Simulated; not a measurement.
# Na2S, one structure, two calculations

Cell: an entry of the Crystallography Open Database (COD), its atoms then relaxed with PBE in this cell.

Space group Pnma (No. 62); a = 6.7070, b = 4.1200, c = 8.0250 Å.

```csv
site,Wyckoff,site symmetry,x,y,z
Na1,4c,.m.,0.1507,0.2500,0.5706
Na5,4c,.m.,0.0278,0.2500,0.1777
S,4c,.m.,0.2507,0.2500,0.8849
```

One atom of each set is listed.

First run. All values are calculated (DFT, PBE, plane waves and PAW, scalar-relativistic, 420 eV cutoff, Γ-centred 4×7×4 k-points, Fermi–Dirac smearing 0.02 eV), not measured.

```
site  V_zz (10²¹ V/m²)     η
 Na1             -0.78  0.58
 Na5              0.49  0.34
   S             -0.64  1.00
```

Second run. The same atoms and settings, except that the functional is r2SCAN and the cutoff is 500 eV.

Task: What does the second run give?

Result: 

```
site   V_zz     η  change of V_zz
 Na1  -0.81  0.60           -0.03
 Na5   0.51  0.32           +0.02
   S   0.66  0.88               –
```

The largest change of V_zz along a kept axis is on Na1, from -0.78 to -0.81. In per cent, |V_zz| changes by +4 on Na (all sites that start above 0.5, bar those whose gradient vanishes or changes sign or whose main axis turns by over 40°). On S the largest principal value lies along another axis in the second run, so the two V_zz can't be compared directly.

For the first run: At this cell the PBE pressure is 7 GPa, so with PBE the cell would grow if it were relaxed.
For the second run: At this cell the r2SCAN pressure is 6 GPa, so with r2SCAN the cell would grow if it were relaxed.

Cost: of two timed runs behind this (inputs of 12 atoms), the shorter needed 47 s of wall time and the longer 59 s, on one thread of Intel Xeon Platinum 8488C (Sapphire Rapids). Launch command: `dft run input.yaml --threads 1 --pin off --max-ram 2560MiB --backend cpu --events-out ev --progress --plain --runs-dir out`. The hosts were shared with other jobs. The program was a development build.
